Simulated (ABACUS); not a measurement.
# WO3 (Pm-3m) in ABACUS: equation of state

Aim: energy against volume of WO3 in PBEsol, for its equilibrium volume and stiffness.

Program: ABACUS 3.10.1. These are calculated values, not measurements. Logs are shortened: lines on timing, memory, paths and dates and some standing lists are left out, and cuts for length are marked.

## Step 1: The structure

Symmetry: Pm-3m, No. 221, cubic system. The conventional cell has a = 3.806 Å, b = 3.806 Å, c = 3.806 Å, α = 90.00°, β = 90.00°, γ = 90.00°. W (site symmetry m-3m) is surrounded by 6 O at 1.90 Å. O (site symmetry 4/mmm) has 2 W at 1.90 Å as nearest neighbours.

The cell comes from a database or a generator and needn't be the stable form of this composition.

## Step 2: Equation of state, PBEsol, 12.96 Å³/atom (volume scaled by 0.94)

Input file INPUT:

```
INPUT_PARAMETERS
suffix              WO3
calculation         scf
basis_type          pw
pseudo_dir          ./
symmetry            1
dft_functional      pbesol
ecutwfc             84
pseudo_rcut         7
nspin               1
nbands              20
ks_solver           dav
smearing_method     fd
smearing_sigma      0.00367493
scf_thr             1e-08
scf_nmax            100
mixing_type         broyden
mixing_beta         0.7
cal_force           1
cal_stress          1
kpar                4
```

Input file STRU:

```
ATOMIC_SPECIES
W 183.8400 W.upf
O 15.9990 O.upf

LATTICE_CONSTANT
1.8897261246

LATTICE_VECTORS
3.7285053000 0.0000000000 0.0000000000
0.0000000000 3.7285053000 0.0000000000
0.0000000000 0.0000000000 3.7285053000

ATOMIC_POSITIONS
Direct

W
0.0
1
0.0000000000 0.0000000000 0.0000000000 1 1 1

O
0.0
3
0.5000000000 0.0000000000 0.0000000000 1 1 1
0.0000000000 0.5000000000 0.0000000000 1 1 1
0.0000000000 0.0000000000 0.5000000000 1 1 1
```

Input file KPT:

```
K_POINTS
0
Gamma
7 7 7 0 0 0
```

Potentials or basis: PseudoDojo NC SR 0.4.1 PBEsol standard, plane waves.

Command:

```bash
$ OMP_NUM_THREADS=1 mpirun -np 4 abacus > log
```

running log:

```text
ABACUS v3.10.1

               Atomic-orbital Based Ab-initio Computation at UStc

 ------------------------------------------------------------------------------------

 READING GENERAL INFORMATION
                           global_out_dir = OUT.WO3/
                           global_in_card = INPUT
                               pseudo_dir = ./
[... 8 lines left out ...]

 READING ATOM TYPE 1
                               atom label = W
                      L=0, number of zeta = 1
                      L=1, number of zeta = 1
                      L=2, number of zeta = 1
             number of atom for this type = 1

 READING ATOM TYPE 2
                               atom label = O
                      L=0, number of zeta = 1
                      L=1, number of zeta = 1
                      L=2, number of zeta = 1
             number of atom for this type = 3

                        TOTAL ATOM NUMBER = 4
DIRECT COORDINATES
    atom                   x                   y                   z     mag                  vx                  vy                  vz
taud_W1            0.0000000000        0.0000000000        0.0000000000  0.0000        0.0000000000        0.0000000000        0.0000000000
taud_O1            0.5000000000        0.0000000000        0.0000000000  0.0000        0.0000000000        0.0000000000        0.0000000000
taud_O2            0.0000000000        0.5000000000        0.0000000000  0.0000        0.0000000000        0.0000000000        0.0000000000
taud_O3            0.0000000000        0.0000000000        0.5000000000  0.0000        0.0000000000        0.0000000000        0.0000000000

                          Volume (Bohr^3) = 349.785
                             Volume (A^3) = 51.8327

 Lattice vectors: (Cartesian coordinate: in unit of a_0)
             +3.72851                  +0                  +0
                   +0            +3.72851                  +0
                   +0                  +0            +3.72851
 Reciprocal vectors: (Cartesian coordinate: in unit of 2 pi/a_0)
            +0.268204                  -0                  +0
                   -0           +0.268204                  -0
                   +0                  -0           +0.268204
 The esolver type has been set to : ksdft_pw

                PAO radial cut off (Bohr) = 7

 Read in pseudopotential file is W.upf
                     pseudopotential type = NC
          exchange-correlation functional = PBESOL
                 nonlocal core correction = 1
                        valence electrons = 14
                                     lmax = 3
                           number of zeta = 4
                     number of projectors = 8
                           L of projector = 0
                           L of projector = 0
                           L of projector = 1
                           L of projector = 1
                           L of projector = 2
                           L of projector = 2
                           L of projector = 3
                           L of projector = 3
                PAO radial cut off (Bohr) = 7

 Read in pseudopotential file is O.upf
                     pseudopotential type = NC
          exchange-correlation functional = PBESOL
                 nonlocal core correction = 1
                        valence electrons = 6
                                     lmax = 2
                           number of zeta = 2
                     number of projectors = 5
                           L of projector = 0
                           L of projector = 0
                           L of projector = 1
                           L of projector = 1
                           L of projector = 2
     initial pseudo atomic orbital number = 22

 SETUP THE ELECTRONS NUMBER
             electron number of element W = 14
       total electron number of element W = 14
             electron number of element O = 6
       total electron number of element O = 18
            AUTOSET number of electrons:  = 32
                           occupied bands = 16
                                   NBANDS = 20
                                   NLOCAL = 36

%%%%%%%%%%%%%%%%%%%%%%%%%%%%%%%%%%%%%%%%%%%%%%%%%%%%%%%%%%%%%%%%%%%%%%%%%%%%%%%%%%%%%%%%%%%%%%%%%%%%%%%%%%
 Warning: the number of valence electrons in pseudopotential > 6 for W: [Xe] 4f14 5d4 6s2
 Pseudopotentials with additional electrons can yield (more) accurate outcomes, but may be less efficient.
 If you're confident that your chosen pseudopotential is appropriate, you can safely ignore this warning.
%%%%%%%%%%%%%%%%%%%%%%%%%%%%%%%%%%%%%%%%%%%%%%%%%%%%%%%%%%%%%%%%%%%%%%%%%%%%%%%%%%%%%%%%%%%%%%%%%%%%%%%%%%

 SETUP THE PLANE WAVE BASIS
 energy cutoff for charge/potential (unit:Ry) = 336
            fft grid for charge/potential = [ 45, 45, 45 ]
                        fft grid division = [ 1, 1, 1 ]
        big fft grid for charge/potential = [ 45, 45, 45 ]
                                     nbxx = 91125
                                     nrxx = 91125

 SETUP PLANE WAVES FOR CHARGE/POTENTIAL
                    number of plane waves = 36377
                         number of sticks = 1321

 PARALLEL PW FOR CHARGE/POTENTIAL
     PROC   COLUMNS(POT)             PW
        1           1321          36377
 --------------- sum -------------------
        1           1321          36377
                            number of |g| = 355
                                  max |g| = 30.3559
                                  min |g| = 0

----------- Double Check Mixing Parameters Begin ------------
mixing_type: broyden
mixing_beta: 0.7
mixing_gg0: 1
mixing_gg0_min: 0.1
mixing_ndim: 8
----------- Double Check Mixing Parameters End ------------

 LATTICE VECTORS: (CARTESIAN COORDINATE: IN UNIT OF A0)
             +3.72851                  +0                  +0
                   +0            +3.72851                  +0
                   +0                  +0            +3.72851
                       right hand lattice = 1
                                   NORM_A = 3.72851
                                   NORM_B = 3.72851
                                   NORM_C = 3.72851
                           ALPHA (DEGREE) = 90
                           BETA  (DEGREE) = 90
                           GAMMA (DEGREE) = 90

 The lattice vectors have been changed (STRU_SIMPLE.cif)

(for optimal symmetric configuration:)
                             BRAVAIS TYPE = 1
                     BRAVAIS LATTICE NAME = 01. Cubic P (simple)
                                    ibrav = 1
                                    IBRAV = 1
                                  BRAVAIS = SIMPLE CUBIC
                       LATTICE CONSTANT A = 3.72851
Original cell was already a primitive cell.
                        ROTATION MATRICES = 48
[... 6 lines left out ...]
                                    nspin = 1
                   Input type of k points = Monkhorst-Pack(Gamma)
                                   nkstot = 343
                       right hand lattice = 1
(for reciprocal lattice: )
                             BRAVAIS TYPE = 1
                     BRAVAIS LATTICE NAME = 01. Cubic P (simple)
                                    ibrav = 1
                       right hand lattice = 1
(for k-lattice: )
                             BRAVAIS TYPE = 1
                     BRAVAIS LATTICE NAME = 01. Cubic P (simple)
                                    ibrav = 1
                       right hand lattice = 1
                        ROTATION MATRICES = 48
                               nkstot_ibz = 20
K-POINTS REDUCTION ACCORDING TO SYMMETRY
     IBZ    DIRECT_X    DIRECT_Y    DIRECT_Z  WEIGHT  ibz2bz
       1  0.00000000  0.00000000  0.00000000  0.0029       0
       2  0.14285714  0.00000000  0.00000000  0.0175       1
       3  0.28571429  0.00000000  0.00000000  0.0175       2
       4  0.42857143  0.00000000  0.00000000  0.0175       3
       5  0.14285714  0.14285714  0.00000000  0.0350       8
       6  0.28571429  0.14285714  0.00000000  0.0700       9
[... 12 lines left out ...]
      19  0.42857143  0.28571429  0.42857143  0.0700     122
      20  0.42857143  0.42857143  0.42857143  0.0233     171

                               nkstot now = 20
[... K-POINTS DIRECT COORDINATES: 20 rows ...]

           k-point number in this process = 5
       minimum distributed K point number = 5
[... stars of the k points ...]

[... K-POINTS CARTESIAN COORDINATES: 5 rows ...]

[... K-POINTS DIRECT COORDINATES: 5 rows ...]

 SETUP PLANE WAVES FOR WAVE FUNCTIONS
     energy cutoff for wavefunc (unit:Ry) = 84
              fft grid for wave functions = [ 45, 45, 45 ]
                    number of plane waves = 5137
                         number of sticks = 357

 PARALLEL PW FOR WAVE FUNCTIONS
     PROC   COLUMNS(POT)             PW
        1            357           5137
 --------------- sum -------------------
        1            357           5137

 SETUP NONLOCAL PSEUDOPOTENTIALS IN PLANE WAVE BASIS
 W non-local projectors:
 projector 1 L=0
 projector 2 L=0
 projector 3 L=1
 projector 4 L=1
 projector 5 L=2
 projector 6 L=2
 projector 7 L=3
 projector 8 L=3
 O non-local projectors:
 projector 1 L=0
 projector 2 L=0
 projector 3 L=1
 projector 4 L=1
 projector 5 L=2
      TOTAL NUMBER OF NONLOCAL PROJECTORS = 71

 Init Non-Local PseudoPotential table :
 Init Non-Local-Pseudopotential done.

                                     npwx = 4561

 Make real space PAO into reciprocal space.
       max mesh points in Pseudopotential = 701
     dq(describe PAO in reciprocal space) = 0.01
                                    max q = 1104

 number of pseudo atomic orbitals for W is 4
WARNING: norm of atomic wavefunction # 3 of atomic type W is 0.999353, renormalized
WARNING: norm of atomic wavefunction # 4 of atomic type W is 0.996494, renormalized

 number of pseudo atomic orbitals for O is 2
WARNING: norm of atomic wavefunction # 2 of atomic type O is 0.999978, renormalized

 -------------------------------------------
 SELF-CONSISTENT
 -------------------------------------------
                                 init_chg = atomic

 PW ALGORITHM --------------- ION=   1  ELEC=   1--------------------------------

 Density error is 1.52445175369
                          Error Threshold = 0.01
----------------------------------------------------------
     Energy           Rydberg                 eV
----------------------------------------------------------
 E_KohnSham     -249.9956066755      -3401.3647257543
 E_Harris       -248.7470432817      -3384.3771492837
 E_Fermi        0.6593374279         8.9707459237
----------------------------------------------------------
[... 123 lines left out ...]
 Density error is 3.96504094652e-09
                          Error Threshold = 4.13641091229e-11
----------------------------------------------------------
     Energy           Rydberg                 eV
----------------------------------------------------------
 E_KohnSham     -250.7166659035      -3411.1752398496
 E_KS(sigma->0) -250.7166631346      -3411.1752021770
 E_Harris       -250.7166085898      -3411.1744600568
 E_band         -24.2550526009       -330.0069206616
 E_one_elec     -118.2527196975      -1608.9107918824
 E_Hartree      72.3019457604        983.7184388283
 E_xc           -57.6278694858       -784.0673886071
 E_Ewald        -147.1380169428      -2001.9154228432
 E_entropy(-TS) -0.0000055378        -0.0000753452
 E_descf        0.0000000000         0.0000000000
 E_exx          0.0000000000         0.0000000000
 E_Fermi        0.5217775888         7.0991482958
----------------------------------------------------------

 charge density convergence is achieved
 final etot is -3411.1752398 eV
 EFERMI = 7.0991482958 eV

 STATE ENERGY(eV) AND OCCUPATIONS    NSPIN == 1
 1/5 kpoint (Cartesian) = 0.0000 0.0000 0.0000 (4553 pws)
       1       -67.7585     0.00583090
       2       -32.0553     0.00583090
       3       -32.0553     0.00583090
       4       -32.0553     0.00583090
       5       -11.8429     0.00583090
       6       -11.0099     0.00583090
[... 12 lines left out ...]
      19        7.43573    6.94621e-06
      20        13.1383    2.04328e-55
[... 72 lines left out ...]
       5       -11.6185      0.0699708
       6       -10.8969      0.0699708
[... 12 lines left out ...]
      19        8.98950    2.66390e-18
      20        13.6287    1.34843e-58

------------------------------------------------------------------------------------------
 TOTAL-FORCE (eV/Angstrom)
------------------------------------------------------------------------------------------
                        W1         0.0000000000         0.0000000000         0.0000000000
                        O1         0.0000000000         0.0000000000         0.0000000000
                        O2         0.0000000000         0.0000000000         0.0000000000
                        O3         0.0000000000         0.0000000000         0.0000000000
------------------------------------------------------------------------------------------

----------------------------------------------------------------
 TOTAL-STRESS (KBAR)
----------------------------------------------------------------
       147.4256452277         0.0000000000         0.0000000000
         0.0000000000       147.4256452277        -0.0000000000
         0.0000000000        -0.0000000000       147.4256452277
----------------------------------------------------------------
 TOTAL-PRESSURE: 147.425645 KBAR

 --------------------------------------------
 !FINAL_ETOT_IS -3411.1752398496200840 eV
 --------------------------------------------
```

Wall time 10 s (4 MPI ranks of Intel Xeon Platinum 8488C (Sapphire Rapids), shared host); peak memory 0.44 GiB.

Results:

```
Free energy            : -3411.1752 eV
Pressure               : 14.7 GPa
Band gap on the k mesh : 0.74 eV, indirect (least direct gap 1.74 eV)
```

Caveat: spin-orbit coupling is left out, which moves the levels of the heavy elements; an odd mesh through Γ misses points on the zone boundary, where band edges often lie.

[end of part 1 of 2]
